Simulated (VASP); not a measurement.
# AlP (F-43m) in VASP: notebook

The runs below take AlP through single point, with LDA, PBEsol.

Program: VASP 6.6.1. These are calculated values, not measurements. Logs are shortened: lines on timing, memory, paths and dates and some standing lists are left out, and cuts for length are marked.

**Experimental background.**

A printed reference work, data compilation reports, for a bulk crystal of AlP at 4.2 K: band gap 2.505 eV (indirect).

The results are compared with them further down.

## (1) The cell of the first run

The structure is cubic, space group F-43m (No. 216). The conventional cell has a = 5.451 Å, b = 5.451 Å, c = 5.451 Å, α = 90.00°, β = 90.00°, γ = 90.00°. Within 3.1 Å of P (site symmetry -43m) lie 4 Al at 2.36 Å. Within 3.1 Å of Al (site symmetry -43m) lie 4 P at 2.36 Å.

## (2) Single point, LDA

Contents of INCAR:

```
ALGO = Normal
EDIFF = 1E-6
ENCUT = 500
GGA_COMPAT = False
ISIF = 2
ISMEAR = -1
LASPH = True
LCHARG = False
LREAL = False
LWAVE = False
NBANDS = 11
NELM = 120
PREC = Accurate
SIGMA = 0.05
```

Contents of KPOINTS:

```
k-points
0
Gamma
  12 12 12
```

Contents of POSCAR:

```
AlP
1.0
    0.0000000000      2.7255000000      2.7255000000
    2.7255000000      0.0000000000      2.7255000000
    2.7255000000      2.7255000000      0.0000000000
P Al
1 1
Direct
    0.7500000000      0.7500000000      0.7500000000
    0.0000000000      0.0000000000      0.0000000000
```

Potentials or basis: VASP PAW LDA potentials, release 64 (P, Al).

On the command line:

```console
$ cat potpaw_LDA.64/P/POTCAR potpaw_LDA.64/Al/POTCAR > POTCAR
$ mpirun -np 1 vasp_std > vasp.out
```

OUTCAR:

```text
EDIFF = 1E-6
   ENCUT = 500
   ISIF = 2
   ISMEAR = -1
   LASPH = True
   LREAL = False
   NELM = 120
   PREC = Accurate

 ion  position               nearest neighbor table
   1  0.750  0.750  0.750-   2 2.36   2 2.36   2 2.36   2 2.36
   2  0.000  0.000  0.000-   1 2.36   1 2.36   1 2.36   1 2.36

  LATTYP: Found a face centered cubic cell.
 ALAT       =     5.4510000000

  Lattice vectors:

 A1 = (   0.0000000000,   2.7255000000,   2.7255000000)
 A2 = (   2.7255000000,   0.0000000000,   2.7255000000)
 A3 = (   2.7255000000,   2.7255000000,   0.0000000000)

Analysis of symmetry for initial positions (statically):
=====================================================================
 Subroutine PRICEL returns:
 Original cell was already a primitive cell.

 Routine SETGRP: Setting up the symmetry group for a
 face centered cubic supercell.

 Subroutine GETGRP returns: Found 24 space group operations
 (whereof 24 operations were pure point group operations)
 out of a pool of 48 trial point group operations.

The static configuration has the point symmetry T_d .

Analysis of symmetry for dynamics (positions and initial velocities):
=====================================================================
 Subroutine PRICEL returns:
 Original cell was already a primitive cell.

 Routine SETGRP: Setting up the symmetry group for a
 face centered cubic supercell.

 Subroutine GETGRP returns: Found 24 space group operations
 (whereof 24 operations were pure point group operations)
 out of a pool of 48 trial point group operations.

The dynamic configuration has the point symmetry T_d .

 Subroutine INISYM returns: Found 24 space group operations
 (whereof 24 operations are pure point group operations),
 and found     1 'primitive' translations

----------------------------------------------------------------------------------------

                                     Primitive cell

  volume of cell :      40.4919

  direct lattice vectors                    reciprocal lattice vectors
     0.000000000  2.725500000  2.725500000    -0.183452578  0.183452578  0.183452578
     2.725500000  0.000000000  2.725500000     0.183452578 -0.183452578  0.183452578
     2.725500000  2.725500000  0.000000000     0.183452578  0.183452578 -0.183452578

  length of vectors
     3.854439064  3.854439064  3.854439064     0.317749185  0.317749185  0.317749185

  position of ions in fractional coordinates (direct lattice)
     0.750000000  0.750000000  0.750000000
     0.000000000  0.000000000  0.000000000

  ion indices of the primitive-cell ions
   primitive index   ion index
                 1           1
                 2           2

----------------------------------------------------------------------------------------

 KPOINTS: k-points

Automatic generation of k-mesh.
 Grid dimensions read from file:
 generate k-points for:   12   12   12

 Generating k-lattice:

  Cartesian coordinates                     Fractional coordinates (reciprocal lattice)
    -0.015287715  0.015287715  0.015287715     0.083333333  0.000000000  0.000000000
     0.015287715 -0.015287715  0.015287715     0.000000000  0.083333333  0.000000000
     0.015287715  0.015287715 -0.015287715     0.000000000  0.000000000  0.083333333

  Length of vectors
     0.026479099  0.026479099  0.026479099

  Shift w.r.t. Gamma in fractional coordinates (k-lattice)
     0.000000000  0.000000000  0.000000000

 Subroutine IBZKPT returns following result:
 ===========================================

 Found     72 irreducible k-points:

 Following reciprocal coordinates:
            Coordinates               Weight
  0.000000  0.000000  0.000000      1.000000
  0.083333  0.000000  0.000000      8.000000
  0.166667  0.000000  0.000000      8.000000
  0.250000  0.000000  0.000000      8.000000
  0.333333  0.000000  0.000000      8.000000
  0.416667  0.000000  0.000000      8.000000
[... 16 lines left out ...]
  0.500000  0.166667  0.000000     24.000000
 -0.416667  0.166667  0.000000     24.000000
 [... further k-points ...]
   k-points           NKPTS =     72   k-points in BZ     NKDIM =     72   number of bands    NBANDS=     11
   number of dos      NEDOS =    301   number of ions     NIONS =      2
   total plane-waves  NPLWV =  21952
   dimension x,y,z NGX =    28 NGY =   28 NGZ =   28
   dimension x,y,z NGXF=    56 NGYF=   56 NGZF=   56
   ions per type =               1   1
   NGX,Y,Z   is equivalent  to a cutoff of  12.08, 12.08, 12.08 a.u.
   NGXF,Y,Z  is equivalent  to a cutoff of  24.15, 24.15, 24.15 a.u.
 SYSTEM =  unknown system
   PREC   = accura    normal or accurate (medium, high low for compatibility)
   ISTART =      0    job   : 0-new  1-cont  2-samecut
   ICHARG =      2    charge: 1-file 2-atom 10-const
   ISPIN  =      1    spin polarized calculation?
   LNONCOLLINEAR =      F non collinear calculations
   LSORBIT =      F    spin-orbit coupling
   LASPH  =      T    aspherical Exc in radial PAW
   ENCUT  =  500.0 eV  36.75 Ry    6.06 a.u.   7.03  7.03  7.03*2*pi/ulx,y,z
   NELM   =    120;   NELMIN=  2; NELMDL= -5     # of ELM steps
   EDIFF  = 0.1E-05   stopping-criterion for ELM
   LREAL  =      F    real-space projection
   EDIFFG = 0.1E-04   stopping-criterion for IOM
   NSW    =      0    number of steps for IOM
   IBRION =     -1    ionic relax: 0-MD 1-quasi-New 2-CG
   NFREE  =      0    steps in history (QN), initial steepest desc. (CG)
   ISIF   =      2    stress and relaxation
   ISYM   =      2    0-nonsym 1-usesym 2-fastsym
   POTIM  = 0.5000    time-step for ionic-motion
   TEBEG  =    0.0;   TEEND  =   0.0 temperature during run
   PSTRESS=    0.0 pullay stress
   NELECT =       8.0000    total number of electrons
   NUPDOWN=      -1.0000    fix difference up-down
   EMIN   =  10.00;   EMAX   =-10.00  energy-range for DOS
   EFERMI =   0.00;   METHOD = LEGACY
   ISMEAR =    -1;   SIGMA  =   0.05  broadening in eV -4-tet -1-fermi 0-gaus
   EFERMI_NEDOS =   21; number of points for ismear=-14 and -15
   IALGO  =     38    algorithm
   IMIX   =      4    mixing-type and parameters
     AMIX     =   0.40;   BMIX     =  1.00
     AMIX_MAG =   1.60;   BMIX_MAG =  1.00
  volume/ion in A,a.u.               =      20.25       136.63
  Fermi-wavevector in a.u.,A,eV,Ry     =   0.953488  1.801831 12.369596  0.909140
  Thomas-Fermi vector in A             =   2.082148
   LORBIT       =      0    0 simple, 1 ext, 2 COOP (PROOUT), +10 PAW based schemes
   GGA     = CA    functional components
   LHFCALC =     F    Hartree Fock is set to
   AEXX    =    0.0000 exact exchange contribution
   IVDW    =     0    specifies the selected vdW correction
   LEPSILON=     F    determine dielectric tensor
   LRPA    =     F    only Hartree local field effects (RPA)
 non-spin polarized calculation
  energy-cutoff  :      500.00
  volume of cell :       40.49
 maximum number of plane-waves:      1056
   NGX = 13   NGY = 13   NGZ = 13

 number of electron       8.0000000 magnetization

 Free energy of the ion-electron system (eV)
  ---------------------------------------------------
  ext. energy  EPLUGINS =         0.00000000
  ---------------------------------------------------
  free energy    TOTEN  =       -11.41254624 eV

  energy without entropy =      -11.41254623  energy(sigma->0) =      -11.41254623

 E-fermi :   5.2440     XC(G=0):  -9.4681

 val. band max:        4.4950420673   @ k =   0.0000   0.0000   0.0000
 cond. band min:       5.9279524698   @ k =   0.5000   0.5000   0.0000
 fundamental gap:      1.4329104025
 Fermi energy:         5.2440132230

 k-point     1 :       0.0000    0.0000    0.0000
  band No.  band energies     occupation
      1      -7.0386      2.00000
      2       4.4950      2.00000
      3       4.4950      2.00000
      4       4.4950      2.00000
      5       7.6561      0.00000
      6       8.9750      0.00000
      7       8.9750      0.00000
      8       8.9750      0.00000
      9      13.3140      0.00000
     10      13.3140      0.00000
     11      14.5132      0.00000

 k-point     2 :       0.0833    0.0000    0.0000
  band No.  band energies     occupation
      1      -6.9606      2.00000
      2       3.8479      2.00000
      3       4.4235      2.00000
      4       4.4235      2.00000
      5       8.0121      0.00000
      6       9.1147      0.00000
      7       9.1147      0.00000
      8       9.1165      0.00000
      9      13.0250      0.00000
     10      13.0250      0.00000
     11      14.8799      0.00000

 k-point     3 :       0.1667    0.0000    0.0000
  band No.  band energies     occupation
      1      -6.7320      2.00000
      2       2.5910      2.00000
      3       4.2488      2.00000
      4       4.2488      2.00000
      5       8.0017      0.00000
      6       9.4122      0.00000
      7       9.4122      0.00000
      8      10.0505      0.00000
      9      12.6409      0.00000
     10      12.6409      0.00000
     11      15.1306      0.00000

 k-point     4 :       0.2500    0.0000    0.0000
  band No.  band energies     occupation
      1      -6.3727      2.00000
      2       1.2762      2.00000
      3       4.0466      2.00000
      4       4.0466      2.00000
      5       7.6989      0.00000
      6       9.5660      0.00000
      7       9.5660      0.00000
      8      11.3078      0.00000
      9      12.7648      0.00000
     10      12.7648      0.00000
     11      14.6541      0.00000

 k-point     5 :       0.3333    0.0000    0.0000
  band No.  band energies     occupation
      1      -5.9305      2.00000
      2       0.1019      2.00000
      3       3.8742      2.00000
      4       3.8742      2.00000
      5       7.4215      0.00000
      6       9.4605      0.00000
      7       9.4605      0.00000
      8      12.2795      0.00000
      9      13.5689      0.00000
     10      13.5689      0.00000
     11      14.6194      0.00000
[... 211 lines left out ...]
 k-point    21 :       0.3333    0.1667    0.0000
  band No.  band energies     occupation
      1      -5.9793      2.00000
      2       0.8475      2.00000
      3       3.1336      2.00000
      4       3.3041      2.00000
      5       7.7796      0.00000
      6       9.3544      0.00000
      7      10.1744      0.00000
      8      10.8404      0.00000
      9      13.5835      0.00000
     10      14.6350      0.00000
     11      16.2278      0.00000

 k-point    22 :       0.4167    0.1667    0.0000
  band No.  band energies     occupation
      1      -5.5497      2.00000
      2      -0.1074      2.00000
      3       2.7625      2.00000
      4       3.2360      2.00000
      5       7.6942      0.00000
      6       9.5840      0.00000
      7      10.6262      0.00000
      8      10.6309      0.00000
      9      14.5604      0.00000
     10      15.7162      0.00000
     11      16.3379      0.00000

 k-point    23 :       0.5000    0.1667    0.0000
  band No.  band energies     occupation
      1      -5.2086      2.00000
      2      -0.7457      2.00000
      3       2.4575      2.00000
      4       3.2804      2.00000
      5       7.6961      0.00000
      6       9.4766      0.00000
      7      10.3539      0.00000
      8      11.8037      0.00000
      9      14.5899      0.00000
     10      15.9864      0.00000
     11      17.0741      0.00000

 k-point    24 :      -0.4167    0.1667    0.0000
  band No.  band energies     occupation
      1      -5.1534      2.00000
      2      -0.8375      2.00000
      3       2.2678      2.00000
      4       3.4299      2.00000
      5       7.8442      0.00000
      6       9.4338      0.00000
      7      10.1570      0.00000
      8      12.7042      0.00000
      9      14.3792      0.00000
     10      14.4741      0.00000
     11      16.5284      0.00000

 [... further k-points ...]

------------------------ aborting loop because EDIFF is reached ----------------------------------------

  FORCE on cell =-STRESS in cart. coord.  units (eV):
  Direction    XX          YY          ZZ          XY          YZ          ZX
  --------------------------------------------------------------------------------------
  -------------------------------------------------------------------------------------
  Total       -0.1990081     -0.1990081     -0.1990081      0.0000000     -0.0000000      0.0000000
  in kB       -7.8743137     -7.8743137     -7.8743137      0.0000000     -0.0000000      0.0000000
  external PRESSURE =      -7.8743137 kB  Pullay stress =       0.0000000 kB

 VOLUME and BASIS-vectors are now :
 -----------------------------------------------------------------------------
  energy-cutoff  :      500.00
  volume of cell :       40.49
      direct lattice vectors                 reciprocal lattice vectors
     0.000000000  2.725500000  2.725500000    -0.183452578  0.183452578  0.183452578
     2.725500000  0.000000000  2.725500000     0.183452578 -0.183452578  0.183452578
     2.725500000  2.725500000  0.000000000     0.183452578  0.183452578 -0.183452578

 POSITION                                       TOTAL-FORCE (eV/Angst)
 -----------------------------------------------------------------------------------
      4.08825      4.08825      4.08825         0.000000     -0.000000     -0.000000
      0.00000      0.00000      0.00000        -0.000000      0.000000      0.000000
 -----------------------------------------------------------------------------------
    total drift:                                0.000000      0.000000      0.000000

  FREE ENERGIE OF THE ION-ELECTRON SYSTEM (eV)
  ---------------------------------------------------
  free  energy   TOTEN  =       -11.4125462365 eV

  energy  without entropy=      -11.4125462295  energy(sigma->0) =      -11.41254623
```

Wall time 12 s (1 thread of AMD EPYC 9R45 (Zen 5), shared host); peak memory 0.12 GiB.

What came out:

| Property | Result |
| --- | --- |
| Free energy | -11.4125 eV |
| Pressure | -0.8 GPa |
| Band gap on the k mesh | 1.43 eV, indirect (least direct gap 3.16 eV) |

## (3) Single point, PBEsol

Contents of INCAR:

```
ALGO = Normal ; EDIFF = 1E-6
ENCUT = 500 ; GGA = PS
GGA_COMPAT = F ; ISIF = 2
ISMEAR = -1 ; LASPH = T
LCHARG = F ; LREAL = F
LWAVE = F ; NBANDS = 11
NELM = 120 ; PREC = Accurate
SIGMA = 0.05
```

Contents of KPOINTS:

```
k-points
0
Gamma
  8 8 8
```

POSCAR is that of step 2.

Potentials or basis: VASP PAW PBE potentials, release 64 (P, Al).

On the command line:

```console
$ cat potpaw_PBE.64/P/POTCAR potpaw_PBE.64/Al/POTCAR > POTCAR
$ mpirun -np 1 vasp_std > vasp.out
```

Run time: 7.8 s. Hardware: 1 thread of AMD EPYC 7R13 (Zen 3), shared host; peak memory 0.12 GiB.

Results (log left out):

- Free energy: -10.9937 eV
- Pressure: 1.0 GPa
- Band gap on the k mesh: 1.43 eV, indirect (least direct gap 3.25 eV)

Levels at points of the mesh, in eV from the valence-band top:
```
           k point  band 1  band 2  band 3  band 4  band 5  band 6  band 7  band 8  band 9
(0.00, 0.00, 0.00)  -11.56    0.00    0.00    0.00    3.25    4.52    4.52    4.52    8.81
(0.50, 0.00, 0.00)   -9.85   -5.60   -0.77   -0.77    2.75    4.75    4.75    8.09   11.53
(0.50, 0.50, 0.00)   -9.17   -5.36   -2.13   -2.13    1.43    2.37   11.03   11.03   12.01
```

Caveat: the PAW data sets were made with another functional, which shifts forces and pressure a little.

(Continued in part 2 of 2.)
